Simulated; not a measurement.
# V (bcc type): how the settings move a single-point run

Aim: see which settings change the result for V (bcc type), by how much, and at what cost.

Program: an electronic-structure code. Level of theory: reference: DFT, PBE, PAW with the program's default frozen-core files, scalar-relativistic. These are calculated values, not measurements.

### Step 1. The system as given

The structure is cubic, space group Im-3m (No. 229). Conventional cell: a = 2.298 Å, b = 2.298 Å, c = 2.298 Å, α = 90.00°, β = 90.00°, γ = 90.00°. V (site symmetry m-3m) has 8 V at 1.99 Å in its first shell of neighbours.

Coordinates:

```cif
data_structure
_symmetry_space_group_name_H-M 'Im-3m'
_symmetry_Int_Tables_number 229
_cell_length_a 2.2977
_cell_length_b 2.2977
_cell_length_c 2.2977
_cell_angle_alpha 90.000
_cell_angle_beta 90.000
_cell_angle_gamma 90.000
_cell_volume 12.13
loop_
_atom_site_label
_atom_site_type_symbol
_atom_site_symmetry_multiplicity
_atom_site_Wyckoff_symbol
_atom_site_fract_x
_atom_site_fract_y
_atom_site_fract_z
_atom_site_occupancy
V1 V 2 a 0.00000 0.00000 0.00000 1
```

### Step 2. Baseline

input.yaml

```yaml
crystal:
  lattice:
    - [-1.1488394088, 1.1488394088, 1.1488394088]
    - [1.1488394088, -1.1488394088, 1.1488394088]
    - [1.1488394088, 1.1488394088, -1.1488394088]
  atoms:
    - { symbol: V, position: [0.0, 0.0, 0.0] }
kpoints:
  mp_grid: { grid: [18, 18, 18] }
scf:
  occupations: { method: fermi_dirac, width: 0.1 }
hamiltonian:
  xc: pbe
  pseudopotentials: { kind: paw }
output:
  forces: true
  stress: true
  eigenvalues: true
  populations: true
  write_density: true
  write_potential: true
  elf: true
  volumetric_format: npy
```

Run with:

```console
dft run input.yaml --threads 1 --pin off --max-ram 2048MiB --backend cpu --events-out ev --progress --plain --runs-dir out
```

### Step 3. Variant: chi_scale 0.0

Changes to input.yaml since step 2:

```diff
@@ -11,2 +11,3 @@
   occupations: { method: fermi_dirac, width: 0.1 }
+  initial_density: { chi_scale: 0.0 }
 hamiltonian:
```

What does the calculation give? Wanted: for each run, ending; energy change; pressure; gap; force.

The runs gave:

| run | ending | energy change | pressure (GPa) | gap (eV) | force (eV/Å) | cycles | time |
| --- | --- | --- | --- | --- | --- | --- | --- |
| reference | converged | 0 | 577.3 | 0.00 | 0.00 | 6 | 2 s |
| 1: chi_scale 0.0 | converged | 0.0 meV/atom | 577.3 | 0.00 | 0.00 | 7 | 2.1 s |

Residual by cycle in the longest SCF loop of each run; runs are numbered as in the table. The quantity is the density residual dr2, in eV.

| cycle | reference | run 1 |
| --- | --- | --- |
| 1 | 2.14 | 0.0209 |
| 2 | 0.0894 | 0.00874 |
| 3 | 0.0176 | 0.00169 |
| 4 | 3.4e-5 | 5.0e-4 |
| 5 | 1.9e-6 | 9.6e-5 |
| 6 | 3.3e-8 | 3.7e-6 |
| 7 | - | 4.4e-8 |

What this shows: The changed start doesn't alter the result here (within 0.5 meV/atom). Cost: 7 SCF cycles against 6. The structure is not at rest: the sound run finds 577 GPa, so these are no properties of the relaxed crystal. 

At pressures up to 577 GPa the PAW spheres may overlap and frozen cores may not hold, so those PAW values are rough without an all-electron check.

**Sources of the measured values.**

Inelastic x-ray scattering and diffraction on single crystals in a diamond anvil cell, with helium or neon as the medium, place the onset of the rhombohedral (R-3m) distortion between 34 and 39 GPa at room temperature [3]. Earlier powder diffraction, quoted in the same paper, put the transition at 69 GPa [3]. The onset depends on how hydrostatic the pressure is, which may explain part of the difference.

Four-wire resistance of a 100 nm film grown by molecular beam epitaxy on Si/Si-N shows superconductivity setting in at about 5.2 K, in nominally zero field [4]. A 30 nm evaporated film on oxidised silicon has Tc = 4.18 K [5]. Both lie below the usual bulk value of about 5.4 K.

Electronic Raman scattering from an electropolished single crystal gives an electron-phonon coupling constant of 0.87, between the transport and McMillan values tabulated with it [2].

Dynamic nanoindentation of an ultra-fine-grained polycrystal (200 nm grains) gives a Young's modulus of 144 ± 1 GPa [1]. This is high against the usual 130 GPa or so.

Resonant soft x-ray Bragg diffraction from a V/Fe superlattice on MgO(001) gives peaks in the real refractive index of vanadium of 1.0065 at 513.6 eV (L3) and 1.0033 at 520.4 eV (L2) [6].

Sources

[1] "Dynamic nanoindentation testing: is there an influence on a material’s hardness?" (2017, doi:10.1080/21663831.2017.1331384)
[2] "Electronic Raman scattering in metals: effects of electron-phonon coupling" (2012, arXiv:1204.4582)
[3] "Phonon triggered rhombohedral lattice distortion in vanadium at high pressure" (2016, doi:10.1038/srep31887)
[4] "Crystal-Chemical Origins of the Ultrahigh Conductivity of Metallic Delafossites" (2023, arXiv:2308.14257)
[5] "On the origin of the controversial electrostatic field effect in superconductors" (2021, doi:10.1038/s41467-021-22998-0)
[6] "Refractive index of vanadium determined by resonant diffraction of soft x-rays" (2012, arXiv:1201.0109)

Run times: of two timed runs behind this, the shorter took 2 s of wall time and the longer 2.1 s, on one thread of Arm Neoverse V1. The hosts were shared with other jobs. The program was a development build.
